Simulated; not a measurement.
Runs of the program on AlAs. It takes space group F-43m (No. 216, cubic). Conventional cell: a = 5.661 Å, b = 5.661 Å, c = 5.661 Å, α = 90.00°, β = 90.00°, γ = 90.00°. As (site symmetry -43m) has 4 Al at 2.45 Å as nearest neighbours. Al (site symmetry -43m) is surrounded by 4 As at 2.45 Å.

```csv
task,potentials or basis,spin,cell,k mesh,cutoff (eV),gap on the mesh (eV),pressure (GPa)
band structure,"all-electron LAPW, inner shells corrected to Dirac's equation",off,as given,8 × 8 × 8,258,1.33,0.5
band structure,"all-electron LAPW, relativistic spinors","SOC, no magnetisation",as given,6 × 6 × 6,258,1.23,0.5
band structure,"all-electron LAPW, scalar-relativistic",off,as given,8 × 8 × 8,258,1.33,0.5
relaxation of cell and atoms,"all-electron LAPW, scalar-relativistic",off,relaxed to 10 GPa,8 × 8 × 8,-,1.14,10.0
relaxation of cell and atoms,"all-electron LAPW, scalar-relativistic",off,relaxed to 30 GPa,8 × 8 × 8,-,(b),30.0
relaxation of cell and atoms,"all-electron LAPW, scalar-relativistic",off,relaxed to 20 GPa,8 × 8 × 8,-,(a),20.0
band structure,"all-electron LAPW, scalar-relativistic",off,as given,6 × 6 × 6,258,1.33,0.5
relaxation of cell and atoms,"all-electron LAPW, scalar-relativistic",off,relaxed,8 × 8 × 8,-,1.34,0.0
```

Alike in all rows: level PBEsol; smearing fermi-dirac 0.05 eV; basis error allowed 0.001 eV/atom.

Fill in the values left out.

(a) 0.97; (b) 0.82.

A k mesh can miss the band edges, and rows without SOC leave out spin-orbit coupling on As.

Wall-clock times with 2 atoms in the input: PBEsol band structure (3 runs), 12 to 13 s each on one thread of Arm Neoverse V1; PBEsol cell relaxation (4 runs), 11 to 19 s each on one thread of Intel Xeon 6975P-C (Granite Rapids); PBEsol band structure with spin-orbit coupling, 61 s on one thread of Arm Neoverse V1. The times give a sense of scale, and aren't a controlled comparison. The hosts were shared, so the times are rough. The program was a development build.
